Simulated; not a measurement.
A plane-wave DFT run (scalar-relativistic PAW potentials unless the input names others): input and command.

```yaml
crystal:
  lattice:
    - [3.81793944, 0.0, 0.0]
    - [0.0, 3.81793944, 0.0]
    - [0.0, 0.0, 3.92839944]
  atoms:
    - { symbol: "Y", position: [0.5, 0.5, 0.5] }
    - { symbol: Hg, position: [0.0, 0.0, 0.0] }
basis:
  ecutwfc: 420
kpoints:
  mp_grid: { grid: [10, 10, 10] }
hamiltonian:
  xc: pbe
  hubbard: { sites: [{ species: Hg, l: f, u_eff: 30.0 }] }
scf:
  occupations: { method: gaussian, width: 0.1 }
  max_iter: 50
output:
  forces: true
  eigenvalues: true
  stress: true
```

```bash
dft run input.yaml --threads 1 --pin off --max-ram 1331MiB --backend cpu --events-out ev --progress --plain --runs-dir out
```

Problem. What is wrong with this input?

Solution. The program refuses it, because of a U on a shell that isn't there (hamiltonian.hubbard: not typed → {"sites": [{"species": "Hg", "l": "f", "u_eff": 30.0}]}). Without that key it is accepted.

Abridged log:
```
Error: inconsistent input (hamiltonian.hubbard.sites[].l, hamiltonian.hubbard.sites[].shell): hamiltonian.hubbard: the Hg pseudopotential carries no l=3 pseudo-atomic shell — pick an l its table provides
```